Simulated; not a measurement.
Input and command of a calculation (plane waves; scalar-relativistic PAW potentials unless the input names others):

```yaml
crystal:
  lattice:
    - [3.4841042127, 0.0, 0.0]
    - [-1.7420521064, 3.0173227576, 0.0]
    - [0.0, 0.0, 4.1856875957]
  atoms:
    - { symbol: Mg, position: [0.6666666667, 0.3333333333, 0.75] }
    - { symbol: Mg, position: [0.3333333333, 0.6666666667, 0.25] }
    - { symbol: O, position: [0.6231678399, 0.2463356798, 0.25] }
    - { symbol: O, position: [0.2898345065, 0.5796690131, 0.75] }
basis:
  ecutwfc: 500
kpoints:
  mp_grid: { grid: [6, 6, 6] }
hamiltonian:
  xc: r2scan
scf:
  occupations: { method: gaussian, width: 0.05 }
  max_iter: 5
output:
  forces: true
  eigenvalues: true
  stress: true
```

```bash
dft run input.yaml --threads 1 --pin off --max-ram 2560MiB --backend cpu --events-out ev --progress --plain --runs-dir out
```

Abridged log:
```
Basis set: ecut = 500 eV, 1131 PW (Γ), exchange–correlation on 108×108×128 points (64 copies of the dense FFT grid, shifted against one another)
Bands: 20, of which v1, the nominal top of the filled ones, is band 16 counted from 1 (15 counted from 0)
Symmetry: 4 space group operations
k-points: 52 of 216 (time reversal used)
SCF iter   1: F=—  HF=-4995.596126 eV  |F-HF|=—  |Δ(HF+E_count)|=         —  Δρ=9.38e-3  dr2=2.11e-2  dr2_τ=1.51e-1  ethr=1.77e-3  ⟨swp⟩=5.9  Hψ=4977  notcnv=0
SCF iter   2: F=—  HF=-4995.733596 eV  |F-HF|=—  |Δ(HF+E_count)|=   1.37e-1  Δρ=4.72e-3  dr2=5.97e-3  dr2_τ=3.84e-4  ethr=6.59e-5  ⟨swp⟩=2.7  Hψ=2553  notcnv=0
SCF iter   3: F=—  HF=-4995.733657 eV  |F-HF|=—  |Δ(HF+E_count)|=   6.12e-5  Δρ=1.62e-3  dr2=4.15e-4  dr2_τ=7.02e-5  ethr=1.87e-5  ⟨swp⟩=2.8  Hψ=5717  notcnv=0
SCF iter   4: F=—  HF=-4995.733691 eV  |F-HF|=—  |Δ(HF+E_count)|=   3.42e-5  Δρ=5.33e-4  dr2=1.38e-4  dr2_τ=2.03e-5  ethr=1.30e-6  ⟨swp⟩=2.2  Hψ=5221  notcnv=0
SCF iter   5: F=—  HF=-4995.733661 eV  |F-HF|=—  |Δ(HF+E_count)|=   3.06e-5  Δρ=1.03e-4  dr2=2.93e-6  dr2_τ=4.15e-7  ethr=4.30e-7  ⟨swp⟩=2.0  Hψ=4276  notcnv=0
```

Task: What is wrong with this input?

Result: The fault is too few SCF iterations (scf.max_iter: not typed → 5, the first being the value of the sound run). Setting it back cures it. The log, from which this was withheld above, says: «Error: did not converge after 5 iterations: dr2 = 2.93e-6 (threshold 1.00e-7), under the density mixer `msr1`, which `scf.mixing.algorithm: auto` chose by the deck's other keys (type `scf.mixing.algorithm: msr1` to keep it); raise `scf.max_iter`, which need not help a stalled SCF, or adjust the mixing (`scf.mixing`) or, under a smearing, its width (`scf.occupations.width` …» The run stopped without converging. A reference run from the same start on usual settings converged with pressure 6.45 GPa, largest force 4.092 eV/Å, gap on the mesh 4.03 eV.

The run took 9 s on 1 thread of Arm Neoverse V2 (shared host), peak memory 0.36 GiB.